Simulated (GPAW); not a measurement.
Runs of GPAW 26.7.0 on BaO. It takes space group Fm-3m (No. 225, cubic). The conventional cell has a = 5.500 Å, b = 5.500 Å, c = 5.500 Å, α = 90.00°, β = 90.00°, γ = 90.00°. Ba (site symmetry m-3m) is surrounded by 6 O at 2.75 Å. O (site symmetry m-3m) is surrounded by 6 Ba at 2.75 Å. 

```tsv
task	level	potentials or basis	cell	k mesh	cutoff (eV)	smearing	maxiter	convergence	displacement	relaxed first	ecut relax	mesh quality	gap on the mesh (eV)	pressure (GPa)
electron localisation function	RPBE	the program's PAW data sets (release 1.2.1) made for this functional, pw	Fm-3m, 20.8 Å³/atom	4 × 4 × 4	680	fermi-dirac 0.01 eV	150	-	-	-	-	coarse	2.04	(a)
single point	PBE	GPAW PAW data sets (gpaw-data 1.2.1), pw	Fm-3m, 20.8 Å³/atom	7 × 7 × 7	600	fermi-dirac 0.05 eV	120	default	-	-	-	not flagged	2.06	(b)
Born charges	PW91	PAW data sets generated in the run's folder for this functional, pw	atoms relaxed	4 × 4 × 4	680	fermi-dirac 0.01 eV	150	density=1e-06 eigenstates=1e-09	0.01	ions	-	coarse	1.93	3.3
Born charges	RPBE+D3	the program's PAW data sets (release 1.2.1) made for this functional, pw	relaxed	4 × 4 × 4	680	fermi-dirac 0.01 eV	150	density=1e-06 eigenstates=1e-09	0.01	cell	800	coarse	2.25	0.0
dielectric tensor	PBE	GPAW PAW data sets (gpaw-data 1.2.1), pw	Fm-3m, 22.04 Å³/atom	7 × 7 × 7	600	fermi-dirac 0.001 eV	150	-	-	-	-	not flagged	2.24	-
```

Alike in all rows: no spin polarisation.

Problem. Estimate the missing entries.

Solution. (a) 6.2; (b) 2.1.

Caveats: some runs use coarse meshes; spin-orbit coupling is left out, which moves the levels of the heavy elements; the cutoff is short for stress and forces, so pressures can be off by a GPa or more (some runs); an odd mesh through Γ misses points on the zone boundary, where band edges often lie (some runs); the LO-TO splitting is left out (some runs); the cell is more than 3 GPa from zero pressure, which shifts response properties (some runs); the long-wavelength limit can be off by a per cent or two (some runs).

A k mesh can miss the band edges, and the runs leave out spin-orbit coupling on Ba.

Cost: 5 timed runs behind this (inputs of 2 atoms) took 5.8 s to 4.4 min of wall time each (median 2.4 min), on one thread of Arm Neoverse V1 or Arm Neoverse V2. Among them: PBE single point, 12 s. The hosts were shared, so the times are rough.
